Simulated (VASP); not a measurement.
# Find the fault: ZnSe, self-consistent run

ZnSe, Imm2 (no. 44), 2 atoms in the cell. LDA; PAW potentials Se, Zn (LDA set).

The electronic loop stops at its limit of 52 steps (NELM) without converging; the working input needs 12.

The input:

INCAR:
```
GGA = CA
ISMEAR = 0
SIGMA = 0.03
LWAVE = F
LCHARG = F
ISIF = 2
PREC = Accurate
LASPH = T
LREAL = F
ALGO = Damped
EDIFF = 1E-6
NELM = 52
GGA_COMPAT = F
ENCUT = 360
EFERMI = MIDGAP
NBANDS = 19
TIME = 4.0
```

KPOINTS:
```
Automatic mesh
0
Gamma
  7 7 7
  0 0 0
```

POSCAR:
```
ZnSe
1.0
    0.0000000000      2.8338000000      2.8621380000
    2.8338000000      0.0000000000      2.8621380000
    2.8338000000      2.8338000000      0.0000000000
Se Zn
1 1
Direct
    0.7500000000      0.7500000000      0.7500000000
    0.0141153200      0.0141153200     -0.0141153200
```

Commands:
```
cat potpaw_LDA.64/Se/POTCAR potpaw_LDA.64/Zn/POTCAR > POTCAR
mpirun -np 1 vasp_std > vasp.out
```

## Answer

Cause: damping step far too long. TIME is the step of the damped minimisation (ALGO = Damped), which diverges if the step is too long.

Changes that mend it:
```
- ALGO = Damped
- TIME = 4.0
+ ALGO = Normal
```

The faulty run was also given a lower NELM, to keep it short.

Run times: 3 timed runs behind this (inputs of 2 atoms; 1 unconverged or failed) lasted 26 s to 18 min of wall time each, on one MPI rank of Intel Xeon Platinum 8375C (Ice Lake). For example: LDA single point, 26 s; LDA relaxation, 18 min. Each time covers all that its run computed. The hosts were shared with other jobs, which can slow a run.
